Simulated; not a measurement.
# Al2ZnS4: the cell at several levels of theory, part 2 of 2

Plane waves. The steps go on from the part before.

## 3. r2SCAN: cell and atoms

Start: the result of step 2.

File input.yaml:

```yaml
crystal:
  lattice:
    - [0.0, 5.0439456903, 5.0439456903]
    - [5.0439456903, 0.0, 5.0439456903]
    - [5.0439456903, 5.0439456903, 0.0]
  atoms:
    - { symbol: Al, position: [0.125, 0.125, 0.625] }
    - { symbol: Al, position: [0.125, 0.625, 0.125] }
    - { symbol: Al, position: [0.125, 0.125, 0.125] }
    - { symbol: Al, position: [0.625, 0.125, 0.125] }
    - { symbol: Zn, position: [0.75, 0.75, 0.75] }
    - { symbol: Zn, position: [0.5, 0.5, 0.5] }
    - { symbol: S, position: [0.3460509007, 0.8846496998, 0.8846496998] }
    - { symbol: S, position: [0.3653503002, 0.3653503002, 0.3653503002] }
    - { symbol: S, position: [0.8846496998, 0.8846496998, 0.8846496998] }
    - { symbol: S, position: [0.9039490993, 0.3653503002, 0.3653503002] }
    - { symbol: S, position: [0.3653503002, 0.9039490993, 0.3653503002] }
    - { symbol: S, position: [0.3653503002, 0.3653503002, 0.9039490993] }
    - { symbol: S, position: [0.8846496998, 0.3460509007, 0.8846496998] }
    - { symbol: S, position: [0.8846496998, 0.8846496998, 0.3460509007] }
kpoints:
  mp_grid: { grid: [4, 4, 4] }
hamiltonian:
  xc: r2scan
scf:
  occupations: { method: fermi_dirac, width: 0.02 }
relax:
  f_tol: 0.005
  cell: {}
```

Log:

```text
Engine: dft, x86_64-unknown-linux-gnu
Pseudopotentials: kind: paw
Pseudopotential: Al, paw, valence charge 3, recommended cutoff 500 eV (meta_gga), Al.paw
Pseudopotential: Zn, paw, valence charge 12, recommended cutoff 500 eV (meta_gga), Zn.paw
Pseudopotential: S, paw, valence charge 6, recommended cutoff 500 eV (meta_gga), S.paw
Functional definition: r2SCAN
  parameter k0 = 0.174
  parameter k1 = 0.065
  parameter a1 = 4.9479
  exchange = r2scan_x(k0 = k0, k1 = k1, a1 = a1)
  correlation = r2scan_c
Crystal: 14 atoms, lattice volume = 256.650 Å³
Basis set: ecut = 500 eV, 6423 PW (Γ), exchange–correlation on 216×216×216 points (64 copies of the dense FFT grid, shifted against one another)
Bands: 56, of which v1, the nominal top of the filled ones, is band 42 counted from 1 (41 counted from 0)
Symmetry: 48 space group operations
Space group: Fd-3m (ITA 227), of the structure as read, at distance tolerance 6.4e-5 Å
k-points: 8 of 64
Non-local potential: Al, projectors of the file, l = 0: 2, l = 1: 2, l = 2: 1
Non-local potential: Zn, projectors of the file, l = 0: 2, l = 1: 2, l = 2: 3, l = 3: 1
Non-local potential: S, projectors of the file, l = 0: 2, l = 1: 2, l = 2: 2
PAW form: soft (Blöchl's): semilocal exchange-correlation on the pseudo side does not see the compensation charge
PAW frozen core: Al, regenerated for the run's functional (the file was generated under x = pbe(κ = 0.804, μ = 0.2195149727645171), c = pbe(β = 0.06672455060314922))
PAW frozen core: Zn, regenerated for the run's functional (the file was generated under x = pbe(κ = 0.804, μ = 0.2195149727645171), c = pbe(β = 0.06672455060314922))
PAW frozen core: S, regenerated for the run's functional (the file was generated under x = pbe(κ = 0.804, μ = 0.2195149727645171), c = pbe(β = 0.06672455060314922))
PAW one-centre angular grid: Al, 302 points (default); XC on 160 Gauss nodes
PAW one-centre angular grid: Zn, 590 points (default); XC on 261 of its mesh's 2673 points in the sphere
PAW one-centre angular grid: S, 302 points (default); XC on 160 Gauss nodes
Initial density: superposition of atomic densities (neutral atoms: chi_scale 0, normalization atom), corrected by the library's trained network
Initial wavefunctions: pseudopotential atomic-orbital guess
Functional: x = r2scan, c = r2scan; τ floored in thin density (d = 2e-4 eV/Å³)
SCF iter   1: F=—  HF=-16076.042269 eV  |F-HF|=—  |Δ(HF+E_count)|=         —  Δρ=9.19e-3  dr2=1.46e-1  dr2_τ=8.38e-2  ethr=1.77e-3  ⟨swp⟩=11.0  Hψ=2520  notcnv=0  defer=4
preconditioner: auto → Resta (q_TF=auto, 2.265 Å⁻¹)  ε∞=4.6  [insulator: Δε(μ)=2.898 eV  Ē_g=11.253 eV  σ=0.020 eV  W_gap=1.00  n_scr=58 (ndim 8)  ℏωp=21.2 eV  f_vac=0.000  D(μ)=0.00/eV (n_scr^D=0)  ε∞_Penn≈4.6]
SCF iter   2: F=—  HF=-16076.335959 eV  |F-HF|=—  |Δ(HF+E_count)|=   2.94e-1  Δρ=3.22e-3  dr2=2.70e-2  dr2_τ=7.44e-4  ethr=1.74e-4  ⟨swp⟩=2.9  Hψ=922  notcnv=0  defer=59
SCF iter   3: F=—  HF=-16076.331409 eV  |F-HF|=—  |Δ(HF+E_count)|=   4.55e-3  Δρ=2.63e-3  dr2=1.39e-2  dr2_τ=1.24e-4  ethr=3.21e-5  ⟨swp⟩=2.0  Hψ=713  notcnv=0  defer=19
automatic band count: iteration 3 solves 51 bands in place of 56: the levels show a gap, and the empty bands left out lie too high to hold charge; the band table lists the bands solved (type scf.n_extra_bands for more)
SCF iter   4: F=—  HF=-16076.330279 eV  |F-HF|=—  |Δ(HF+E_count)|=   1.13e-3  Δρ=4.16e-4  dr2=3.40e-4  dr2_τ=3.75e-5  ethr=1.66e-5  ⟨swp⟩=2.1  Hψ=692  notcnv=0  defer=19
SCF iter   5: F=—  HF=-16076.330329 eV  |F-HF|=—  |Δ(HF+E_count)|=   5.04e-5  Δρ=1.43e-4  dr2=4.35e-5  dr2_τ=1.67e-6  ethr=4.05e-7  ⟨swp⟩=2.6  Hψ=825  notcnv=0  defer=19
SCF iter   6: F=—  HF=-16076.330398 eV  |F-HF|=—  |Δ(HF+E_count)|=   6.83e-5  Δρ=2.19e-5  dr2=1.55e-6  dr2_τ=2.88e-8  ethr=5.18e-8  ⟨swp⟩=2.0  Hψ=725  notcnv=0  defer=19
SCF iter   7: F=-16076.330398 eV  HF=-16076.330398 eV  |F-HF|=2.13e-8  |Δ(HF+E_count)|=   4.82e-7  Δρ=4.60e-6  dr2=3.90e-8  dr2_τ=6.19e-10  ethr=1.19e-10  ⟨swp⟩=3.0  Hψ=1773  notcnv=0
SCF 1 converged in 7 iterations: F = -16076.330398 eV  dr2 = 3.90e-8
relax step   1: F+E_penalty+E_count = -16076.33039815 eV  Δ(F+E_penalty+E_count) = +0.000e0 eV  max|allowed force component| = 1.743e-2 eV/Å  Δτ_max = 0.0000 Å  P = -1.911 GPa  Ω = 256.650 Å³  (7 SCF iters, dr2 threshold 1.00e-7 eV, accepted)
Crystal: 14 atoms, lattice volume = 252.582 Å³
Basis set: ecut = 500 eV, 6375 PW (Γ), exchange–correlation on 216×216×216 points (64 copies of the dense FFT grid, shifted against one another)
Initial density: handed on by an earlier stage of this run
Initial wavefunctions: those handed on with the density
iter 1 solved again at ethr=2.11e-6 eV; its pass at ethr=3.10e-3 eV (dr2=1.77e-3 eV) is discarded
SCF iter   1: F=—  HF=-16076.352359 eV  |F-HF|=—  |Δ(HF+E_count)|=         —  Δρ=7.78e-4  dr2=1.94e-3  dr2_τ=2.91e-3  ethr=2.11e-6  ⟨swp⟩=3.0  Hψ=2016  notcnv=0
automatic band count: iteration 1 solves 51 bands in place of 56: the levels show a gap, and the empty bands left out lie too high to hold charge; the band table lists the bands solved (type scf.n_extra_bands for more)
preconditioner: auto → Resta (q_TF=auto, 2.271 Å⁻¹)  ε∞=5.1  [insulator: Δε(μ)=2.942 eV  Ē_g=10.566 eV  σ=0.020 eV  W_gap=1.00  n_scr=58 (ndim 8)  ℏωp=21.4 eV  f_vac=0.001  D(μ)=0.00/eV (n_scr^D=0)  ε∞_Penn≈5.1]
SCF iter   2: F=—  HF=-16076.362347 eV  |F-HF|=—  |Δ(HF+E_count)|=   9.99e-3  Δρ=4.90e-4  dr2=9.11e-4  dr2_τ=6.45e-6  ethr=2.11e-6  ⟨swp⟩=2.0  Hψ=816  notcnv=0
SCF iter   3: F=—  HF=-16076.362351 eV  |F-HF|=—  |Δ(HF+E_count)|=   4.54e-6  Δρ=1.70e-4  dr2=7.85e-5  dr2_τ=1.07e-5  ethr=1.08e-6  ⟨swp⟩=2.0  Hψ=727  notcnv=0
SCF iter   4: F=—  HF=-16076.362348 eV  |F-HF|=—  |Δ(HF+E_count)|=   3.73e-6  Δρ=7.75e-5  dr2=1.82e-5  dr2_τ=2.29e-7  ethr=9.34e-8  ⟨swp⟩=2.0  Hψ=630  notcnv=0
SCF iter   5: F=-16076.362349 eV  HF=-16076.362349 eV  |F-HF|=4.51e-7  |Δ(HF+E_count)|=   1.80e-6  Δρ=2.51e-5  dr2=8.59e-7  dr2_τ=1.20e-8  ethr=1.67e-9  ⟨swp⟩=3.0  Hψ=1716  notcnv=0
SCF 2 converged in 5 iterations: F = -16076.362349 eV  dr2 = 8.59e-7
relax step   2: F+E_penalty+E_count = -16076.36234895 eV  Δ(F+E_penalty+E_count) = -3.195e-2 eV  max|allowed force component| = 1.999e-2 eV/Å  Δτ_max = 0.0031 Å  P = -0.477 GPa  Ω = 252.582 Å³  energy of the carried Pulay correction = +5.931e-4 eV  (5 SCF iters, dr2 threshold 1.40e-6 eV, accepted)
Crystal: 14 atoms, lattice volume = 251.152 Å³
iter 1 solved again at ethr=2.67e-7 eV; its pass at ethr=3.10e-3 eV (dr2=2.24e-4 eV) is discarded
SCF iter   1: F=—  HF=-16076.363541 eV  |F-HF|=—  |Δ(HF+E_count)|=         —  Δρ=3.77e-4  dr2=2.62e-4  dr2_τ=7.02e-4  ethr=2.67e-7  ⟨swp⟩=3.0  Hψ=1994  notcnv=0
automatic band count: iteration 1 solves 51 bands in place of 56: the levels show a gap, and the empty bands left out lie too high to hold charge; the band table lists the bands solved (type scf.n_extra_bands for more)
preconditioner: auto → Resta (q_TF=auto, 2.273 Å⁻¹)  ε∞=5.1  [insulator: Δε(μ)=2.933 eV  Ē_g=10.594 eV  σ=0.020 eV  W_gap=1.00  n_scr=58 (ndim 8)  ℏωp=21.5 eV  f_vac=0.001  D(μ)=0.00/eV (n_scr^D=0)  ε∞_Penn≈5.1]
SCF iter   2: F=—  HF=-16076.364971 eV  |F-HF|=—  |Δ(HF+E_count)|=   1.43e-3  Δρ=1.94e-4  dr2=1.09e-4  dr2_τ=9.53e-7  ethr=2.67e-7  ⟨swp⟩=2.0  Hψ=810  notcnv=0
SCF iter   3: F=—  HF=-16076.364973 eV  |F-HF|=—  |Δ(HF+E_count)|=   1.79e-6  Δρ=1.15e-4  dr2=1.74e-5  dr2_τ=9.58e-7  ethr=1.30e-7  ⟨swp⟩=2.0  Hψ=715  notcnv=0
SCF iter   4: F=—  HF=-16076.364969 eV  |F-HF|=—  |Δ(HF+E_count)|=   3.95e-6  Δρ=3.73e-5  dr2=5.15e-6  dr2_τ=1.33e-7  ethr=2.07e-8  ⟨swp⟩=2.0  Hψ=661  notcnv=0
SCF iter   5: F=—  HF=-16076.364968 eV  |F-HF|=—  |Δ(HF+E_count)|=   7.63e-7  Δρ=2.35e-5  dr2=1.40e-6  dr2_τ=1.22e-8  ethr=6.13e-9  ⟨swp⟩=2.1  Hψ=606  notcnv=0
SCF iter   6: F=-16076.364968 eV  HF=-16076.364968 eV  |F-HF|=1.28e-8  |Δ(HF+E_count)|=   1.54e-7  Δρ=3.04e-6  dr2=1.88e-8  dr2_τ=4.72e-10  ethr=6.76e-10  ⟨swp⟩=4.1  Hψ=1446  notcnv=0
SCF 3 converged in 6 iterations: F = -16076.364968 eV  dr2 = 1.88e-8
relax step   3: F+E_penalty+E_count = -16076.36496802 eV  Δ(F+E_penalty+E_count) = -2.619e-3 eV  max|allowed force component| = 7.958e-3 eV/Å  Δτ_max = 0.0036 Å  P = +0.008 GPa  Ω = 251.152 Å³  energy of the carried Pulay correction = +8.040e-4 eV  (6 SCF iters, dr2 threshold 5.68e-7 eV, accepted)
Crystal: 14 atoms, lattice volume = 251.194 Å³
iter 1 solved again at ethr=9.86e-9 eV; its pass at ethr=3.10e-3 eV (dr2=8.28e-6 eV) is discarded
SCF iter   1: F=—  HF=-16076.364992 eV  |F-HF|=—  |Δ(HF+E_count)|=         —  Δρ=6.49e-5  dr2=1.02e-5  dr2_τ=2.30e-5  ethr=9.86e-9  ⟨swp⟩=3.8  Hψ=1970  notcnv=0
automatic band count: iteration 1 solves 51 bands in place of 56: the levels show a gap, and the empty bands left out lie too high to hold charge; the band table lists the bands solved (type scf.n_extra_bands for more)
preconditioner: auto → Resta (q_TF=auto, 2.273 Å⁻¹)  ε∞=5.1  [insulator: Δε(μ)=2.935 eV  Ē_g=10.592 eV  σ=0.020 eV  W_gap=1.00  n_scr=58 (ndim 8)  ℏωp=21.5 eV  f_vac=0.001  D(μ)=0.00/eV (n_scr^D=0)  ε∞_Penn≈5.1]
SCF iter   2: F=—  HF=-16076.365002 eV  |F-HF|=—  |Δ(HF+E_count)|=   9.84e-6  Δρ=3.06e-5  dr2=1.88e-6  dr2_τ=2.84e-8  ethr=9.86e-9  ⟨swp⟩=2.0  Hψ=744  notcnv=0
SCF iter   3: F=—  HF=-16076.365002 eV  |F-HF|=—  |Δ(HF+E_count)|=   8.57e-8  Δρ=1.35e-5  dr2=2.48e-7  dr2_τ=2.46e-9  ethr=2.24e-9  ⟨swp⟩=2.0  Hψ=679  notcnv=0
SCF iter   4: F=—  HF=-16076.365002 eV  |F-HF|=—  |Δ(HF+E_count)|=   7.45e-8  Δρ=4.24e-6  dr2=3.66e-8  dr2_τ=4.00e-10  ethr=2.95e-10  ⟨swp⟩=2.0  Hψ=642  notcnv=0
SCF iter   5: F=-16076.365002 eV  HF=-16076.365002 eV  |F-HF|=1.06e-9  |Δ(HF+E_count)|=   6.58e-9  Δρ=1.02e-6  dr2=2.68e-9  dr2_τ=7.27e-11  ethr=4.71e-12  ⟨swp⟩=3.1  Hψ=1698  notcnv=0
SCF 4 converged in 5 iterations: F = -16076.365002 eV  dr2 = 2.68e-9
relax step   4: F+E_penalty+E_count = -16076.36500197 eV  Δ(F+E_penalty+E_count) = -3.395e-5 eV  max|allowed force component| = 1.554e-3 eV/Å  Δτ_max = 0.0009 Å  P = +0.008 GPa  Ω = 251.194 Å³  energy of the carried Pulay correction = +7.977e-4 eV  (5 SCF iters, dr2 threshold 3.96e-9 eV, accepted)
Initial wavefunctions: pseudopotential atomic-orbital guess (no wavefunctions were taken with the density)
iter 1 solved again at ethr=2.84e-7 eV; its pass at ethr=3.10e-3 eV (dr2=2.39e-4 eV) is discarded
SCF iter   1: F=—  HF=-16076.364110 eV  |F-HF|=—  |Δ(HF+E_count)|=         —  Δρ=1.90e-5  dr2=1.78e-7  dr2_τ=2.96e-7  ethr=2.84e-7  ⟨swp⟩=3.5  Hψ=3781  notcnv=0
eigensolver tolerance schedule: the retry pair's looser diagonalisation over-reported the residual by 1344.33 of it (diagonalisation noise at 0.14 of the residual, at the tolerance the schedule requests for it); recorded, not acted on — ethr = c·dr2/N_el stays at c = 1.0e-1
preconditioner: auto → Resta (q_TF=auto, 2.273 Å⁻¹)  ε∞=4.6  [insulator: Δε(μ)=2.935 eV  Ē_g=11.276 eV  σ=0.020 eV  W_gap=1.00  n_scr=58 (ndim 8)  ℏωp=21.5 eV  f_vac=0.001  D(μ)=0.00/eV (n_scr^D=0)  ε∞_Penn≈4.6]
SCF iter   2: F=—  HF=-16076.364198 eV  |F-HF|=—  |Δ(HF+E_count)|=   8.86e-5  Δρ=1.59e-5  dr2=2.57e-7  dr2_τ=3.32e-8  ethr=2.11e-10  ⟨swp⟩=2.1  Hψ=779  notcnv=0
SCF iter   3: F=—  HF=-16076.364198 eV  |F-HF|=—  |Δ(HF+E_count)|=   1.39e-7  Δρ=3.20e-6  dr2=6.31e-9  dr2_τ=3.51e-9  ethr=2.11e-10  ⟨swp⟩=2.0  Hψ=713  notcnv=0
SCF iter   4: F=—  HF=-16076.364198 eV  |F-HF|=—  |Δ(HF+E_count)|=   1.20e-8  Δρ=4.74e-7  dr2=3.15e-10  dr2_τ=2.93e-11  ethr=7.51e-12  ⟨swp⟩=2.0  Hψ=784  notcnv=0
SCF iter   5: F=-16076.364198 eV  HF=-16076.364198 eV  |F-HF|=4.37e-11  |Δ(HF+E_count)|=   1.52e-9  Δρ=1.78e-7  dr2=4.04e-11  dr2_τ=9.14e-12  ethr=1.00e-12  ⟨swp⟩=6.1  Hψ=1724  notcnv=0
SCF 5 converged in 5 iterations: F = -16076.364198 eV  dr2 = 4.04e-11
relax step   5: F+E_penalty+E_count = -16076.36419841 eV  Δ(F+E_penalty+E_count) = +8.036e-4 eV  max|allowed force component| = 1.519e-3 eV/Å  Δτ_max = 0.0000 Å  P = +0.006 GPa  Ω = 251.194 Å³  stress off target by 6.47e-3 GPa  SCF on the basis re-selected at this cell (its energy is not comparable with the rows above)  (5 SCF iters)
basis re-selected at this cell: Δ(F+E_penalty+E_count) = +8.036e-4 eV, ΔP = -0.002 GPa vs the last step (what re-selecting the basis moved, of the pressure what is left beyond the Pulay correction that the steps carried, after the strain that the cell walked since its last selection, with what the two solves' SCF thresholds leave and, on support functions, any second-order correction that the steps lacked; it is no measure of the basis error at this ecutwfc). This SCF's stress stands 6.47e-3 GPa from its target on what of the cell is left free (relax.cell.stress_tol is 5.00e-2 GPa) and its largest allowed force component is 1.52e-3 eV/Å (relax.f_tol is 5.00e-3 eV/Å): within both
SCF converged after 5 iterations
Free energy (F): -16076.364198 eV
Harris-Foulkes:  -16076.364198 eV  (|F-HF|=4.37e-11)
Internal energy: -16076.364198 eV  (E = F + TS)
E sigma→0 (E₀):  -16076.364198 eV
Fermi energy:    7.352098 eV
--- Per-component energies (eV) ---
  E_band       = 41.382618
  E_kinetic    = 1226.503254
  E_local      = -5090.847535  (includes V_loc(G=0)·N_el)
  E_nonlocal   = 1495.734367
  E_hartree    = 2119.179800
  E_xc         = -1137.615187
  E_vxc        = -999.701625  (∫ρ·V_xc dr)
  E_paw        = -10468.236119  (= ΣΔE_a)
  E_vpaw       = -875.027920  (= ΣTr[D̂ρ^β])
  E_aug_tail   = -0.000107  (compensation charges beyond the density's cutoff)
  E_vtau       = 46.362859  (kinetic-family band-sum trace: ∫τ·v_τ [+ j·A + Jᵃ·Aᵃ] dr)
  E_ewald      = -4219.598868
  E_core_change = -1.483804  (= ΣΔE_core)
  E_smearing   = -0.000000  (= −TS)
  E_closure    = -0.000000  (closes the sum)
  Σ components = -16076.364198   (vs F -16076.364198, Δ=0.00e0)
--- Forces (eV/Å), atoms counted from 1 ---
  atom   1  Al     0.00000000     0.00000000     0.00000000
  atom   2  Al    -0.00000000    -0.00000000     0.00000000
  atom   3  Al     0.00000000    -0.00000000     0.00000000
  atom   4  Al    -0.00000000     0.00000000     0.00000000
  atom   5  Zn    -0.00000000    -0.00000000    -0.00000000
  atom   6  Zn     0.00000000     0.00000000     0.00000000
  atom   7  S     -0.00151859     0.00151859     0.00151859
  atom   8  S      0.00151859     0.00151859     0.00151859
  atom   9  S     -0.00151859    -0.00151859    -0.00151859
  atom  10  S      0.00151859    -0.00151859    -0.00151859
  atom  11  S     -0.00151859     0.00151859    -0.00151859
  atom  12  S     -0.00151859    -0.00151859     0.00151859
  atom  13  S      0.00151859    -0.00151859     0.00151859
  atom  14  S      0.00151859     0.00151859    -0.00151859
  max |Σ_I F_I| component: 3.08e-17 eV/Å
--- Stress (GPa, compression-positive) ---
        0.006471      -0.000000      -0.000000
       -0.000000       0.006471      -0.000000
       -0.000000       0.000000       0.006471
  P = ⅓ Tr σ = 0.0065 GPa (0.065 kbar)
--- Band table (eV; the first three rows and the last of 8) ---
  k-point 0: bands = ["-8.4930", "-6.9482", "-6.5285", "-6.5285", "-6.5285", "-6.0908", "-6.0908", "-6.0908", "-0.7218", "-0.3380", "-0.3380", "-0.3380", "-0.3076", "-0.3076", "-0.2552", "-0.2552", "-0.2552", "-0.1194", "-0.1194", "-0.1168", "-0.0741", "-0.0741", "-0.0741", "1.3129", "1.3129", "3.3084", "3.3084", "3.3084", "3.9191", "3.9191", "3.9191", "5.0841", "5.0841", "5.0841", "5.1141", "5.1141", "5.4486", "5.4486", "5.4486", "5.8720", "5.8720", "5.8720", "8.8073", "8.8073", "8.8073", "8.9751", "9.4640", "10.2974", "11.4962", "11.4962", "11.5007", "11.5007", "11.5007", "12.3558", "12.3558", "12.3558"]
  k-point 1: bands = ["-8.3279", "-7.1335", "-6.6642", "-6.4801", "-6.4801", "-6.1661", "-6.1661", "-6.1063", "-0.6546", "-0.4925", "-0.4314", "-0.4314", "-0.2900", "-0.2900", "-0.2092", "-0.2092", "-0.2048", "-0.1270", "-0.1270", "0.2191", "0.2191", "0.3812", "0.7140", "1.4976", "1.4976", "2.7232", "3.1229", "3.1229", "3.6832", "3.6832", "4.0294", "4.1472", "4.6857", "4.6857", "4.7132", "4.9244", "4.9244", "5.2584", "5.3569", "5.3569", "5.7936", "5.7936", "9.1470", "9.4165", "9.4165", "10.0358", "10.1479", "10.9075", "11.7040", "11.9273", "11.9273", "12.1156", "12.1156", "12.3513", "12.7426", "12.7426"]
  k-point 2: bands = ["-8.0328", "-7.5230", "-6.6836", "-6.3811", "-6.3811", "-6.2914", "-6.2914", "-6.1532", "-0.6328", "-0.5641", "-0.4585", "-0.4585", "-0.3057", "-0.3057", "-0.1719", "-0.1719", "-0.1392", "-0.1392", "0.3034", "0.5372", "0.6269", "0.6269", "1.5196", "1.5196", "2.1776", "2.3039", "2.7834", "3.1701", "3.1701", "3.2943", "3.2943", "3.3783", "4.1807", "4.4549", "4.4549", "4.4668", "4.4668", "5.0310", "5.5603", "5.5603", "5.5685", "5.5685", "9.7842", "10.0064", "10.2222", "10.2222", "11.0387", "11.0717", "11.2235", "11.2235", "12.8380", "13.0134", "13.2685", "13.2685", "13.4833", "13.4833"]
  k-point 7: bands = ["-7.6724", "-7.6724", "-6.8768", "-6.8768", "-6.2380", "-6.2380", "-6.1482", "-6.1482", "-0.6223", "-0.6223", "-0.3764", "-0.3764", "-0.3212", "-0.3212", "-0.1718", "-0.1718", "-0.1676", "-0.1676", "0.5016", "0.5016", "1.5982", "1.5982", "1.8405", "1.8405", "2.0699", "2.0699", "2.3845", "2.3845", "2.5036", "2.5036", "3.7212", "3.7212", "4.1585", "4.1585", "4.3044", "4.3044", "4.4825", "4.4825", "5.0666", "5.0666", "5.3424", "5.3424", "10.8755", "10.8755", "11.2179", "11.2179", "11.7141", "11.7141", "11.9545", "11.9545", "13.0356", "13.0356", "13.2219", "13.2219", "13.3352", "13.3352"]
--- Relaxed structure (4 steps of the walk, 4 accepted, 1 SCFs on fresh bases) ---
  F+E_penalty+E_count = -16076.36419841 eV   max|allowed force component| = 1.519e-3 eV/Å   (the final SCF, on the basis selected at the relaxed cell)
  cell:  # Å, volume = 251.1943 Å³
    - [-2.547686016447795e-34, 5.007949313353878, 5.007949313353878]
    - [5.007949313353878, 3.503068272615719e-34, 5.007949313353878]
    - [5.007949313353878, 5.007949313353878, 2.73876246768138e-34]
  atoms:
    - { symbol: Al, position: [0.125, 0.125, 0.625] }
    - { symbol: Al, position: [0.125, 0.625, 0.125] }
    - { symbol: Al, position: [0.125, 0.125, 0.125] }
    - { symbol: Al, position: [0.625, 0.125, 0.125] }
    - { symbol: Zn, position: [0.75, 0.75, 0.75] }
    - { symbol: Zn, position: [0.5, 0.5, 0.5] }
    - { symbol: S, position: [0.34705197840143887, 0.8843160071995203, 0.8843160071995204] }
    - { symbol: S, position: [0.3656839928004796, 0.3656839928004796, 0.3656839928004796] }
    - { symbol: S, position: [0.8843160071995203, 0.8843160071995203, 0.8843160071995203] }
    - { symbol: S, position: [0.9029480215985612, 0.3656839928004796, 0.3656839928004796] }
    - { symbol: S, position: [0.3656839928004796, 0.9029480215985612, 0.3656839928004796] }
    - { symbol: S, position: [0.3656839928004796, 0.3656839928004796, 0.9029480215985612] }
    - { symbol: S, position: [0.8843160071995203, 0.34705197840143887, 0.8843160071995204] }
    - { symbol: S, position: [0.8843160071995203, 0.8843160071995203, 0.34705197840143887] }
```

Run time: 24 s. Hardware: 1 × NVIDIA H100 80GB HBM3 with 2 threads of AMD EPYC 7R13 (Zen 3), shared host; peak host memory 1.1 GiB.

Step by step:

| step | energy change (meV/atom) | largest force (eV/Å) | pressure (GPa) | volume (Å³/atom) |
| --- | --- | --- | --- | --- |
| 1 | 0.0 | 0.0174 | -1.91 | 18.332 |
| 2 | -2.3 | 0.0200 | -0.48 | 18.042 |
| 3 | -2.5 | 0.0080 | 0.01 | 17.939 |
| 4 | -2.5 | 0.0016 | 0.01 | 17.942 |
| 5 | -2.4 | 0.0015 | 0.01 | 17.942 |

Step 5 solves the same cell on a plane-wave basis chosen anew, so the energy can jump there without a move.

The table lists every geometry solved, with passes on a fresh basis, whose energies don't compare exactly with the rows above.

|  | before | after | change |
| --- | --- | --- | --- |
| a (Å) | 10.088 | 10.016 | -0.71 % |
| volume (Å³/atom) | 18.332 | 17.942 | -2.13 % |
| shortest distance (Å) | 2.353 | 2.330 | -0.96 % |
| space group | Fd-3m | Fd-3m | same |

## 4. Results

What follows sums up all 2 parts.

```
 level   a (Å)  volume (Å³/atom)  space group  SCF geometries
   PBE  10.088            18.332        Fd-3m               5
r2SCAN  10.016            17.942        Fd-3m               5
```

What this shows: The first relaxation changed the volume by +2.4 % from the start. r2SCAN gives the smallest cell and PBE the largest; they differ by 2.2 % in volume, a mean of 0.7 % in length.
